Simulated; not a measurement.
Crystal: NiSe (Sederholmite).

```
CELL_PARAMETERS angstrom
3.66130 0.00000 0.00000
-1.83065 3.17078 0.00000
0.00000 0.00000 5.35620
ATOMIC_POSITIONS crystal
Se 0.66667 0.33333 0.75000
Se 0.33333 0.66667 0.25000
Ni 0.00000 0.00000 0.50000
Ni 0.00000 0.00000 0.00000
```

Base run:

```yaml
Program: an electronic-structure code
Functional: r2SCAN
Potentials_or_basis: built-in PAW
Cutoff: "500 eV (not typed: the program's choice for these potentials)"
k_mesh: 8 × 8 × 5
Occupations: fermi-dirac, width 0.05 eV
Spin: collinear spin, ferromagnetic start
Starting_moments: "[0.0, 0.0, 1.0, 1.0] μB"
```

Its results: band gap on the k mesh 0.09 eV, indirect (least direct gap 0.53 eV); pressure 3.7 GPa; net moment 0.00 μB per cell.

Problem. After a change of settings the same cell gave: band gap on the k mesh none (metal or under the smearing width); pressure 3.1 GPa; net moment 0.00 μB per cell. Which change was it?
A. functional from r2SCAN to LDA; cutoff from 500 eV (not typed: the program's choice for these potentials) to 420 eV (not typed: the program's choice for these potentials); hubbard terms from none to Ni d U = 5.3 eV; hubbard projectors from none to ortho-atomic (the default)
B. functional from r2SCAN to PBE; cutoff from 500 eV (not typed: the program's choice for these potentials) to 420 eV (not typed: the program's choice for these potentials); k mesh from 8 × 8 × 5 to 6 × 6 × 4
C. functional from r2SCAN to PBEsol; cutoff from 500 eV (not typed: the program's choice for these potentials) to 420 eV (not typed: the program's choice for these potentials)
D. functional from r2SCAN to RPBE; cutoff from 500 eV (not typed: the program's choice for these potentials) to 420 eV (not typed: the program's choice for these potentials)

Solution. D.

Caveats: the PAW data sets come from PBE, with cores solved anew for the run's functional, which leaves a small shift of forces and pressure; the starting moments weren't kept; the magnetic or orbital state may not be the lowest (some runs); odd divisions of the mesh miss points on the zone boundary, where band edges often lie, so the gap on the mesh can be too wide (some runs).

Cost: 6 timed runs behind this (inputs of 4 atoms) took 4.7 s to 2.7 min of wall time each (median 15 s), on 2 threads of Arm Neoverse V1 or Arm Neoverse V2. Among them: PBE single point (2 runs), 4.7 to 6.2 s each; RPBE band structure, 14 s; PBEsol band structure, 16 s; LDA+U band structure, 2.7 min. Launch command: `dft run input.yaml --threads 2 --pin off --max-ram 5120MiB --backend cpu --events-out ev --progress --plain --runs-dir out`. This isn't a like-for-like benchmark. The hosts were shared, so the times are rough. The program was a development build.
